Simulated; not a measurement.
Input and command of a calculation (plane waves; scalar-relativistic PAW potentials unless the input names others):

```yaml
crystal:
  lattice:
    - [3.197817157, 0.0, 0.0]
    - [0.0, 3.197817157, 0.0]
    - [0.0, 0.0, 3.197817157]
  atoms:
    - { symbol: Ti, position: [0.5, 0.5, 0.5] }
    - { symbol: Rh, position: [0.0, 0.0, 0.0] }
basis:
  ecutwfc: 420
kpoints:
  mp_grid: { grid: [14, 14, 14] }
hamiltonian:
  xc: pbe
scf:
  occupations: { method: gaussian, width: 0.1 }
  convergence: { dr2_threshold: 1.0e-16 }
  max_iter: 60
output:
  forces: true
  eigenvalues: true
  stress: true
```

```bash
dft run input.yaml --threads 1 --pin off --max-ram 1331MiB --backend cpu --events-out ev --progress --plain --runs-dir out
```

Abridged log:
```
Basis set: ecut = 420 eV, 619 PW (Γ), exchange–correlation on 48×48×48 points (8 copies of the dense FFT grid, shifted against one another)
Bands: 19, of which v1, the nominal top of the filled ones, is band 15 counted from 1 (14 counted from 0)
Symmetry: 48 space group operations
k-points: 120 of 2744
SCF iter   1: F=—  HF=-8903.889225 eV  |F-HF|=—  |Δ(HF+E_count)|=         —  Δρ=3.39e-3  dr2=8.94e-4  ethr=1.77e-3  ⟨swp⟩=4.2  Hψ=8816  notcnv=0
SCF iter   2: F=—  HF=-8903.889863 eV  |F-HF|=—  |Δ(HF+E_count)|=   6.38e-4  Δρ=1.84e-3  dr2=3.30e-4  ethr=3.08e-6  ⟨swp⟩=2.0  Hψ=4066  notcnv=0
SCF iter   3: F=—  HF=-8903.889887 eV  |F-HF|=—  |Δ(HF+E_count)|=   2.34e-5  Δρ=2.04e-4  dr2=1.82e-5  ethr=1.14e-6  ⟨swp⟩=1.1  Hψ=2285  notcnv=0
SCF iter   4: F=—  HF=-8903.889867 eV  |F-HF|=—  |Δ(HF+E_count)|=   2.00e-5  Δρ=9.35e-5  dr2=2.15e-6  ethr=6.28e-8  ⟨swp⟩=2.2  Hψ=2855  notcnv=0
SCF iter   5: F=—  HF=-8903.889864 eV  |F-HF|=—  |Δ(HF+E_count)|=   2.37e-6  Δρ=1.63e-5  dr2=8.33e-8  ethr=7.42e-9  ⟨swp⟩=2.5  Hψ=3620  notcnv=0
SCF iter   6: F=—  HF=-8903.889864 eV  |F-HF|=—  |Δ(HF+E_count)|=   1.07e-8  Δρ=3.98e-6  dr2=3.60e-9  ethr=2.87e-10  ⟨swp⟩=2.3  Hψ=3091  notcnv=0
SCF iter   7: F=—  HF=-8903.889864 eV  |F-HF|=—  |Δ(HF+E_count)|=  4.91e-11  Δρ=1.41e-7  dr2=2.63e-12  ethr=1.24e-11  ⟨swp⟩=1.1  Hψ=2283  notcnv=0
SCF iter   8: F=—  HF=-8903.889864 eV  |F-HF|=—  |Δ(HF+E_count)|=  1.82e-12  Δρ=4.82e-8  dr2=5.12e-13  ethr=9.06e-15 (applied; sched 1.00e-12)  ⟨swp⟩=2.1  Hψ=4052  notcnv=0  defer=11
SCF iter   9: F=—  HF=-8903.889864 eV  |F-HF|=—  |Δ(HF+E_count)|=  1.82e-12  Δρ=3.88e-9  dr2=1.64e-15  ethr=1.76e-15 (applied; sched 1.00e-12)  ⟨swp⟩=1.2  Hψ=2339  notcnv=0  defer=11
SCF iter  10: F=-8903.889864 eV  HF=-8903.889864 eV  |F-HF|=1.82e-12  |Δ(HF+E_count)|=    0.00e0  Δρ=5.04e-10  dr2=2.22e-17  ethr=1.00e-12  ⟨swp⟩=3.2  Hψ=5565  notcnv=0
SCF 1 converged in 10 iterations: F = -8903.889864 eV  dr2 = 2.22e-17
SCF converged after 10 iterations
Free energy (F): -8903.889864 eV
Harris-Foulkes:  -8903.889864 eV  (|F-HF|=1.82e-12)
Internal energy: -8903.873635 eV  (E = F + TS)
E sigma→0 (E₀):  -8903.881750 eV
Entropy (-TS):   -0.016230 eV (-8.115 meV/atom)
Fermi energy:    16.662957 eV
--- Forces (eV/Å), atoms counted from 1 ---
  atom   1  Ti     0.00000000     0.00000000     0.00000000
  atom   2  Rh     0.00000000     0.00000000     0.00000000
--- Stress (GPa, compression-positive) ---
      -13.055203       0.000000       0.000000
        0.000000     -13.055203       0.000000
        0.000000       0.000000     -13.055203
  P = ⅓ Tr σ = -13.0552 GPa (-130.552 kbar)
```

One setting here is needlessly strict: a threshold far tighter than needed (scf.convergence.dr2_threshold: not typed → 1e-16). It leaves the result as it was and can only cost iterations: the run converged in 10 SCF iterations (reference: 6) with an energy at zero smearing within 0.01 meV/atom of the reference's, pressure -13.06 GPa, largest force 0.000 eV/Å, no gap on the mesh. A reference run from the same start on usual settings converged with pressure -13.06 GPa, largest force 0.000 eV/Å, no gap on the mesh.

Time and hardware: of two timed runs behind this (inputs of 2 atoms), the shorter took 3.3 s of wall time and the longer 3.5 s, on one thread (processor not recorded). For example: PBE single point, 3.3 s. The program was a development build.
